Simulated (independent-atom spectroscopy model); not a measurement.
HfS: X-ray fluorescence

Material: HfS, density 10.274 g/cm³ (from a DFT-relaxed cell). Calculated with the Sherman equation for a thick sample under monochromatic light: primary fluorescence only, ideal detector. Only a fixed set of main lines is modelled (Kα, Kβ; from Sc Lℓ, Lη, Lα, Lβ1-4,6,15, Lγ1-3; from Gd Mα and Mβ, which are rough), and Siegbahn partners within 80 eV are merged at their weighted mean. Lines under 1 keV or 0.3 % are left out.

Input settings:

```yaml
task: "xrf"
elements: ["Hf", "S"]
counts: [1, 1]
density: 10.274   # g/cm^3
photon_energy: 20.216   # keV
incidence_angle: 45   # deg
take_off_angle: 45   # deg
```

Conditions: 20.216 keV photons, incidence 45°, take-off 45° from the surface.

| energy (keV) | assignment | relative intensity | depth (μm) |
| --- | --- | --- | --- |
| 1.645 | Hf Mα1,2 | 3.1 | 0.58 |
| 1.699 | Hf Mβ | 0.52 | 0.30 |
| 6.960 | Hf Lℓ | 3.5 | 2.6 |
| 7.893 | Hf Lα1,2 | 100.0 | 3.4 |
| 8.139 | Hf Lη | 1.8 | 3.6 |
| 8.905 | Hf Lβ4 | 15.0 | 4.2 |
| 9.023 | Hf Lβ6 | 1.4 | 4.3 |
| 9.023 | Hf Lβ1 | 81.8 | 4.3 |
| 9.163 | Hf Lβ3 | 20.3 | 4.4 |
| 9.346 | Hf Lβ2,15 | 23.5 | 4.6 |
| 10.516 | Hf Lγ1 | 10.4 | 3.0 |
| 10.866 | Hf Lγ2,3 | 5.2 | 2.5 |

The depth is the 1/e sampling depth of each line in this geometry.

No peak is listed for S: its lines are not excited, lie outside the range or fall under the cut.
